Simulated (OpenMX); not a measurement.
# SiC (Moissanite) (P6_3mc) in OpenMX: notebook

The runs below take SiC (Moissanite) through band structure, single point, equation of state, with LDA.

All numbers are computed with OpenMX 3.8.5; they aren't measurements. Logs are shortened: lines on timing, memory, paths and dates and some standing lists are left out, and cuts for length are marked.

## Step 1: Starting point

It takes space group P6_3mc (No. 186, hexagonal). Conventional cell: a = 3.076 Å, b = 3.076 Å, c = 5.048 Å, α = 90.00°, β = 90.00°, γ = 120.00°. Around Si (site symmetry 3m) lie 4 C at 1.87 to 1.94 Å. C (site symmetry 3m) has 4 Si at 1.87 to 1.94 Å as nearest neighbours.

## Step 2: Band structure, LDA

SiC.dat

```
System.CurrrentDirectory             ./
System.Name                          SiC
DATA.PATH                            ./DFT_DATA13
level.of.stdout                      1
level.of.fileout                     1
Species.Number                       2
<Definition.of.Atomic.Species
  Si  Si7.0-s2p2d1           Si_CA13
  C   C6.0-s2p2d1            C_CA13
Definition.of.Atomic.Species>

Atoms.Number                         4
Atoms.SpeciesAndCoordinates.Unit     FRAC
<Atoms.SpeciesAndCoordinates
    1  Si    0.6666666667    0.3333333333    0.5000000000   2.000  2.000
    2  Si    0.3333333333    0.6666666667    0.0000000000   2.000  2.000
    3  C     0.6666666667    0.3333333333    0.8850000000   2.000  2.000
    4  C     0.3333333333    0.6666666667    0.3850000000   2.000  2.000
Atoms.SpeciesAndCoordinates>

Atoms.UnitVectors.Unit               Ang
<Atoms.UnitVectors
     3.0760000000    0.0000000000    0.0000000000
    -1.5380000000    2.6638941420    0.0000000000
     0.0000000000    0.0000000000    5.0480000000
Atoms.UnitVectors>

scf.XcType                           LDA
scf.SpinPolarization                 off
scf.ElectronicTemperature            580.226
scf.energycutoff                     300.0
scf.maxIter                          100
scf.EigenvalueSolver                 band
scf.Kgrid                            11 11 5
scf.Mixing.Type                      rmm-diisk
scf.Init.Mixing.Weight               0.05
scf.Min.Mixing.Weight                0.001
scf.Max.Mixing.Weight                0.3
scf.Mixing.History                   25
scf.Mixing.StartPulay                8
scf.criterion                        1.0e-8
scf.stress.tensor                    on
MD.Type                              nomd
Band.dispersion                      on
Band.Nkpath                          9
<Band.kpath
    9   0.000000  0.000000  0.000000    0.500000  0.000000  0.000000  G M
    5   0.500000  0.000000  0.000000    0.333333  0.333333  0.000000  M K
   10   0.333333  0.333333  0.000000    0.000000  0.000000  0.000000  K G
    4   0.000000  0.000000  0.000000    0.000000  0.000000  0.500000  G A
    9   0.000000  0.000000  0.500000    0.500000  0.000000  0.500000  A L
    5   0.500000  0.000000  0.500000    0.333333  0.333333  0.500000  L H
   10   0.333333  0.333333  0.500000    0.000000  0.000000  0.500000  H A
    4   0.500000  0.000000  0.500000    0.500000  0.000000  0.000000  L M
    4   0.333333  0.333333  0.000000    0.333333  0.333333  0.500000  K H
Band.kpath>
```

Potentials or basis: OpenMX 2013 LDA set, Si7.0-s2p2d1, C6.0-s2p2d1, grid cutoff 300 Ry.

Run with:

```console
openmx SiC.dat -nt 1 > SiC.std
```

SiC.out:

```text
Required cutoff energy (Ryd) for 3D-grids = 300.0000
      Used cutoff energy (Ryd) for 3D-grids = 305.3404, 305.3404, 316.2648
  Num. of grids of a-, b-, and c-axes = 28, 28, 54

  Num.Grid1.    28
  Num.Grid2.    28
  Num.Grid3.    54

  Cell_Volume =    279.138118916303 (Bohr^3)
  GridVol     =      0.006593398500 (Bohr^3)
  Cell vectors (bohr) of the grid cell (gtv)
    gtv_a =  0.207599897888,  0.000000000000,  0.000000000000
    gtv_b = -0.103799948944,  0.179786785391,  0.000000000000
    gtv_c =  0.000000000000,  0.000000000000,  0.176654385006
    |gtv_a| =  0.207599897888
    |gtv_b| =  0.207599897886
    |gtv_c| =  0.176654385006

***********************************************************

***********************************************************
                  SCF history at MD= 1
***********************************************************

   SCF=   1  NormRD=  1.000000000000  Uele= -5.778215821378
   SCF=   2  NormRD=  1.526734025647  Uele= -5.783530078373
   SCF=   3  NormRD=  1.504554436473  Uele= -5.784934034159
   SCF=   4  NormRD=  1.067965375916  Uele= -5.810835269364
   SCF=   5  NormRD=  0.758448989264  Uele= -5.826409017114
   SCF=   6  NormRD=  0.538910241550  Uele= -5.835860344377
   SCF=   7  NormRD=  0.383107715345  Uele= -5.841618693542
   SCF=   8  NormRD=  0.272475877520  Uele= -5.845129508429
   SCF=   9  NormRD=  0.007498358207  Uele= -5.851215986792
   SCF=  10  NormRD=  0.000371205850  Uele= -5.850111274098
   SCF=  11  NormRD=  0.000200711511  Uele= -5.850188809504
   SCF=  12  NormRD=  0.000018753639  Uele= -5.850146439848
   SCF=  13  NormRD=  0.000003484888  Uele= -5.850147014326
   SCF=  14  NormRD=  0.000000623534  Uele= -5.850146814348
   SCF=  15  NormRD=  0.000000203621  Uele= -5.850146794003
   SCF=  16  NormRD=  0.000000045843  Uele= -5.850146788425

***********************************************************
        Total energy (Hartree) at MD = 1
***********************************************************

  Uele.         -5.850146788425

  Ukin.         11.547369623489
  UH0.        -493.505484922237
  UH1.           0.068465575535
  Una.          -9.435181739214
  Unl.           0.134985820116
  Uxc0.         -3.430089445416
  Uxc1.         -3.430089445416
  Ucore.       478.070171359577
  Uhub.          0.000000000000
  Ucs.           0.000000000000
  Uzs.           0.000000000000
  Uzo.           0.000000000000
  Uef.           0.000000000000
  UvdW           0.000000000000
  Utot.        -19.979853173565

  Note:
[... 19 lines left out ...]
  (see also PRB 72, 045121(2005) for the energy contributions)

  Chemical potential (Hartree)      -0.090332031250

***********************************************************
           Eigenvalues (Hartree) of SCF KS-eq.
***********************************************************

   Chemical Potential (Hatree) =  -0.09033203125000
   Number of States            =  16.00000000000005
   Eigenvalues
              Up-spin           Down-spin

   kloop=0
   k1=  -0.45454 k2=  -0.45455 k3=  -0.40000

    1   -0.56679348354378  -0.56679348354378
    2   -0.54718331339050  -0.54718331339050
    3   -0.45476731208907  -0.45476731208907
    4   -0.43471799729179  -0.43471799729179
    5   -0.27835213604177  -0.27835213604177
    6   -0.25150981252119  -0.25150981252119
    7   -0.23663640058906  -0.23663640058906
    8   -0.20571065824229  -0.20571065824229
    9   -0.01712659515220  -0.01712659515220
   10    0.00831079629061   0.00831079629061
   11    0.06872829607807   0.06872829607807
   12    0.08465229012682   0.08465229012682
   13    0.18687070523260   0.18687070523260
   14    0.26175008159236   0.26175008159236
   [... 38 higher levels ...]

   kloop=1
   k1=  -0.45454 k2=  -0.45455 k3=  -0.20000

    1   -0.58272871845838  -0.58272871845838
    2   -0.53738059063402  -0.53738059063402
    3   -0.44597727624330  -0.44597727624330
    4   -0.39980336904643  -0.39980336904643
    5   -0.30901151657464  -0.30901151657464
    6   -0.27972085486818  -0.27972085486818
[... 42 lines left out ...]
   sum over m      0.090851268  0.090851268   0.181702536   0.000000000
   sum over m+mul  0.932910446  0.932910446   1.865820893   0.000000000
  d3z^2-r^2   0    0.068991770  0.068991770   0.137983539   0.000000000
  dx^2-y^2    0    0.061017686  0.061017686   0.122035371   0.000000000
  dxy         0    0.061017547  0.061017547   0.122035095   0.000000000
  dxz         0    0.046365139  0.046365139   0.092730278   0.000000000
  dyz         0    0.046365219  0.046365219   0.092730438   0.000000000
   sum over m      0.283757360  0.283757360   0.567514720   0.000000000
   sum over m+mul  0.283757360  0.283757360   0.567514720   0.000000000

    3    C          Up spin      Down spin     Sum           Diff
            multiple
  s           0    0.648416181  0.648416181   1.296832362   0.000000000
   sum over m      0.648416181  0.648416181   1.296832362   0.000000000
  s           1   -0.007316979 -0.007316979  -0.014633957   0.000000000
   sum over m     -0.007316979 -0.007316979  -0.014633957   0.000000000
   sum over m+mul  0.641099203  0.641099203   1.282198405   0.000000000
  px          0    0.562307117  0.562307117   1.124614235   0.000000000
  py          0    0.562306967  0.562306967   1.124613934   0.000000000
  pz          0    0.572665385  0.572665385   1.145330769   0.000000000
   sum over m      1.697279469  1.697279469   3.394558938   0.000000000
  px          1   -0.007507789 -0.007507789  -0.015015579   0.000000000
  py          1   -0.007507911 -0.007507911  -0.015015823   0.000000000
  pz          1   -0.008414327 -0.008414327  -0.016828654   0.000000000
   sum over m     -0.023430028 -0.023430028  -0.046860055   0.000000000
   sum over m+mul  1.673849441  1.673849441   3.347698882   0.000000000
  d3z^2-r^2   0    0.002856716  0.002856716   0.005713432   0.000000000
  dx^2-y^2    0    0.002470338  0.002470338   0.004940676   0.000000000
  dxy         0    0.002470329  0.002470329   0.004940657   0.000000000
  dxz         0    0.002299647  0.002299647   0.004599294   0.000000000
  dyz         0    0.002299653  0.002299653   0.004599306   0.000000000
   sum over m      0.012396683  0.012396683   0.024793365   0.000000000
   sum over m+mul  0.012396683  0.012396683   0.024793365   0.000000000

    4    C          Up spin      Down spin     Sum           Diff
            multiple
  s           0    0.648416181  0.648416181   1.296832362   0.000000000
   sum over m      0.648416181  0.648416181   1.296832362   0.000000000
  s           1   -0.007316979 -0.007316979  -0.014633957   0.000000000
   sum over m     -0.007316979 -0.007316979  -0.014633957   0.000000000
   sum over m+mul  0.641099203  0.641099203   1.282198405   0.000000000
  px          0    0.562307117  0.562307117   1.124614235   0.000000000
  py          0    0.562306967  0.562306967   1.124613934   0.000000000
  pz          0    0.572665385  0.572665385   1.145330769   0.000000000
   sum over m      1.697279469  1.697279469   3.394558938   0.000000000
  px          1   -0.007507789 -0.007507789  -0.015015579   0.000000000
  py          1   -0.007507911 -0.007507911  -0.015015823   0.000000000
  pz          1   -0.008414327 -0.008414327  -0.016828654   0.000000000
   sum over m     -0.023430028 -0.023430028  -0.046860055   0.000000000
   sum over m+mul  1.673849441  1.673849441   3.347698882   0.000000000
  d3z^2-r^2   0    0.002856716  0.002856716   0.005713432   0.000000000
  dx^2-y^2    0    0.002470338  0.002470338   0.004940676   0.000000000
  dxy         0    0.002470329  0.002470329   0.004940657   0.000000000
  dxz         0    0.002299647  0.002299647   0.004599294   0.000000000
  dyz         0    0.002299653  0.002299653   0.004599306   0.000000000
   sum over m      0.012396683  0.012396683   0.024793365   0.000000000
   sum over m+mul  0.012396683  0.012396683   0.024793365   0.000000000

***********************************************************
       xyz-coordinates (Ang) and forces (Hartree/Bohr)
***********************************************************

<coordinates.forces
  4
    1    Si     1.53800   0.88796   2.52400   0.000000013050  0.000149028595  0.015396247974
    2    Si    -0.00000   1.77593   0.00000  -0.000000013381 -0.000149028288  0.015396247969
    3     C     1.53800   0.88796   4.46748   0.000000009924  0.000139188038 -0.015343997170
    4     C    -0.00000   1.77593   1.94348  -0.000000009594 -0.000139188345 -0.015343997175
coordinates.forces>

***********************************************************
       Fractional coordinates of the final structure
***********************************************************

     1     Si     0.66666666670000   0.33333333330000   0.50000000000000
     2     Si     0.33333333330000   0.66666666670000   0.00000000000000
     3      C     0.66666666670000   0.33333333330000   0.88500000000000
     4      C     0.33333333330000   0.66666666670000   0.38500000000000
```

Run time: 85 s. Hardware: 1 thread of AMD EPYC 9R45 (Zen 5), shared host; peak memory 0.56 GiB.

Results:

| Quantity | Value |
| --- | --- |
| Free energy | -543.6795 eV |
| Pressure | -1.6 GPa |
| Largest force | 0.792 eV/Å |
| Band gap on the k mesh | 2.56 eV, indirect (least direct gap 4.16 eV) |
| Band gap along the path | 2.43 eV, indirect (least direct gap 4.13 eV) |
| Mulliken charges | Si +0.65; C -0.65 e |

Forces on the atoms (eV/Å):
```
Si   0.000  0.008  0.792
Si   0.000 -0.008  0.792
C    0.000  0.007 -0.789
C    0.000 -0.007 -0.789
```

Levels at the corners of the path, in eV from the valence-band top:
| point | band 6 | band 7 | band 8 | band 9 | band 10 | band 11 |
| --- | --- | --- | --- | --- | --- | --- |
| Γ | -0.29 | -0.29 | 0.00 | 4.84 | 6.40 | 6.40 |
| M | -3.60 | -3.33 | -1.51 | 2.62 | 4.18 | 7.25 |
| K | -4.18 | -4.10 | -4.10 | 2.43 | 8.00 | 8.82 |
| Γ | -0.29 | -0.29 | 0.00 | 4.84 | 6.40 | 6.40 |
| A | -0.99 | -0.99 | -0.99 | 5.94 | 5.94 | 7.17 |
| L | -2.73 | -2.37 | -2.37 | 3.18 | 3.18 | 5.19 |
| H | -5.95 | -1.78 | -1.78 | 4.94 | 4.94 | 6.13 |
| A|L | -0.99 | -0.99 | -0.99 | 5.94 | 5.94 | 7.17 |
| M|K | -3.60 | -3.33 | -1.51 | 2.62 | 4.18 | 7.25 |
| H | -5.95 | -1.78 | -1.78 | 4.94 | 4.94 | 6.13 |

Caveat: Mulliken charges move with the basis; the mesh misses the band edges, which the band path finds closer together; the basis of atomic orbitals isn't converged, which shifts pressures, moduli and gaps.

(Continued in part 2 of 2.)
